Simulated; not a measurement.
The system is SrMg2.

```
CELL_PARAMETERS angstrom
5.28538 -3.06184 0.00000
5.28538 3.06184 0.00000
-3.25047 0.00000 5.93355
ATOMIC_POSITIONS crystal
Sr 0.09542 0.90458 0.25000
Sr 0.90458 0.09542 0.75000
Mg 0.25384 0.41826 0.75202
Mg 0.58174 0.74616 0.74798
Mg 0.41826 0.25384 0.25202
Mg 0.74616 0.58174 0.24798
```

The cell comes from a database or a generator and needn't be the stable form of this composition.

```yaml
Program: an electronic-structure code
Task: single point
Functional: PBE
Potentials_or_basis: built-in PAW
Cutoff: "420 eV (not typed: the program's choice for these potentials)"
k_mesh: 5 × 5 × 5
Occupations: fermi-dirac, width 0.05 eV
Spin: no spin polarisation
```

On this cell: pressure -0.1 GPa; largest force 0.092 eV/Å; band gap on the k mesh none (metal or under the smearing width).

The same run follows on a disturbed copy (atoms moved at random, drawn with an rms of 0.05 Å):

```
Sr Mg
1.0
     5.28538   -3.06184    0.00000
     5.28538    3.06184    0.00000
    -3.25047    0.00000    5.93355
Sr Mg
2 4
Direct
  0.08503 0.90360 0.24289
  0.90343 0.08871 0.74853
  0.25315 0.41610 0.74916
  0.58058 0.74803 0.74716
  0.42556 0.25703 0.25616
  0.74152 0.57703 0.24828
```

Q: What changes?

A: The energy (extrapolated to zero smearing) moves by +2.9 meV/atom; pressure -0.1 GPa; largest force 0.226 eV/Å; band gap on the k mesh none (metal or under the smearing width).

Forces in eV/Å, atoms in the order of the input:
```
Sr   0.053 -0.192  0.107
Sr   0.146  0.128 -0.002
Mg  -0.031  0.003 -0.067
Mg  -0.086 -0.016  0.018
Mg  -0.130  0.055 -0.105
Mg   0.047  0.022  0.048
```

Stress tensor (GPa, compression positive):
```
-0.49 -0.04 -0.77
-0.04 -0.27 -0.08
-0.77 -0.08  0.58
```

Of two timed runs behind this (PBE single point; inputs of 6 atoms), the shorter took 12 s of wall time and the longer 26 s, on 2 threads of Intel Xeon at 2.5 GHz (Skylake/Cascade Lake). Launch command: `dft run input.yaml --threads 2 --pin off --max-ram 5120MiB --backend cpu --events-out ev --progress --plain --runs-dir out`. The hosts were shared, and the program was a development build.
